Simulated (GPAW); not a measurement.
Wanted: an ASE script for a GPAW 26.7.0 run.

- Task: single point
- Functional: PBE
- Potentials or basis: GPAW PAW data sets (gpaw-data 1.2.1)
- Cutoff: 600 eV
- Basis: pw
- k mesh: 9 × 9 × 9
- Occupations: gaussian, width 0.011 eV
- Spin: no spin polarisation
- Maxiter: 150

The structure of ZrS lies in POSCAR:

```
ZrS
1.0
    0.0000000000      2.6250000000      2.6250000000
    2.6250000000      0.0000000000      2.6250000000
    2.6250000000      2.6250000000      0.0000000000
Zr S
1 1
Direct
    0.0000000000      0.0000000000      0.0000000000
    0.5000000000      0.5000000000      0.5000000000
```

These files were run (other wordings do the same):

run.py

```python
from ase.dft.bandgap import bandgap
from ase.io import read, write
from ase.units import Bohr, GPa
from gpaw import GPAW, PW
from gpaw.elf import elf_from_dft_calculation

atoms = read('POSCAR')

calc = GPAW(mode=PW(600),
            xc='PBE',
            kpts={'size': (9, 9, 9), 'gamma': True},
            occupations={'name': 'methfessel-paxton', 'order': 0, 'width': 0.011},
            nbands=19,
            convergence={'density': 1e-05, 'energy': 1e-05},
            maxiter=150,
            txt='gpaw.txt')
atoms.calc = calc
energy = atoms.get_potential_energy()
forces = atoms.get_forces()
stress = atoms.get_stress()
calc.write('gs.gpw')
write('result.traj', atoms)
print(f'Energy: {energy:.6f} eV')
print('Forces (eV/A):')
print(forces.round(4))
print('Stress (GPa):', (stress / GPa).round(3))
print('Fermi level:', round(calc.get_fermi_level(), 4), 'eV')
print(f'Gap: {bandgap(calc)[0]:.4f} eV, direct: {bandgap(calc, direct=True)[0]:.4f} eV')

# fields on the real-space grid
write('density.cube', atoms, data=calc.get_pseudo_density() * Bohr**3)
write('potential.cube', atoms, data=calc.get_electrostatic_potential())
write('elf.cube', atoms, data=elf_from_dft_calculation(calc).data)
```

Potentials or basis: GPAW PAW data sets (gpaw-data 1.2.1), pw.

The run is started by

```sh
$ OMP_NUM_THREADS=1 python run.py
```

It gave:

```yaml
Pressure: -2.3 GPa
Band_gap_on_the_k_mesh: none (metal or under the smearing width)
```

It took 14 s on 1 thread of Arm Neoverse V2, with other jobs on the host, peak memory 0.15 GiB.
